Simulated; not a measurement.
The system is HgS.

```
Hg S
1.0
     0.00000    2.79076    2.79076
     2.79076    0.00000    2.79076
     2.79076    2.79076    0.00000
Hg S
1 1
Direct
  0.00000 0.00000 0.00000
  0.50000 0.50000 0.50000
```

Measurements of this composition are mostly on another form, of space group No. 152.

```yaml
Program: an electronic-structure code
Task: relaxation of cell and atoms
Functional: PBEsol
Dispersion: D4
Potentials_or_basis: built-in PAW
Cutoff: "420 eV (not typed: the program's choice for these potentials)"
k_mesh: 8 × 8 × 8
Occupations: fermi-dirac, width 0.05 eV
Spin: no spin polarisation
```

At the start: volume 21.74 Å³/atom.

Task: Where does the relaxation end?

Result: It ends after 6 steps and the volume is 19.82 Å³/atom (-8.8 %); space group Fm-3m (No. 225, to 0.05 Å).

The path:
```
step  energy change (eV)  largest force (eV/Å)  volume (Å³)
   1              0.0000                0.0000        43.47
   2             -0.0480                0.0000        37.42
   3             -0.0844                0.0000        40.07
   4             -0.0858                0.0000        39.68
   5             -0.0858                0.0000        39.63
   6             -0.0851                0.0000        39.63
```

Final structure:
```
CELL_PARAMETERS angstrom
0.00000 2.70603 2.70603
2.70603 0.00000 2.70603
2.70603 2.70603 0.00000
ATOMIC_POSITIONS crystal
Hg 0.00000 0.00000 0.00000
S 0.50000 0.50000 0.50000
```

Caveat: the plane-wave basis is chosen anew once the cell has moved, so the energies of steps on either side of that aren't comparable; pairwise dispersion overbinds metals, which lowers pressure and volume; the PAW data sets come from PBE, with cores solved anew for the run's functional, which leaves a small shift of forces and pressure.

The PBEsol+D4 cell relaxation behind this (2 atoms in its input) needed 6.9 s of wall time on 2 threads of Arm Neoverse N1, with a peak memory of 0.32 GiB. The command was `dft run input.yaml --threads 2 --pin off --max-ram 5632MiB --backend cpu --events-out ev --progress --plain --runs-dir out`. The host was shared, so the time is rough. The program was a development build.
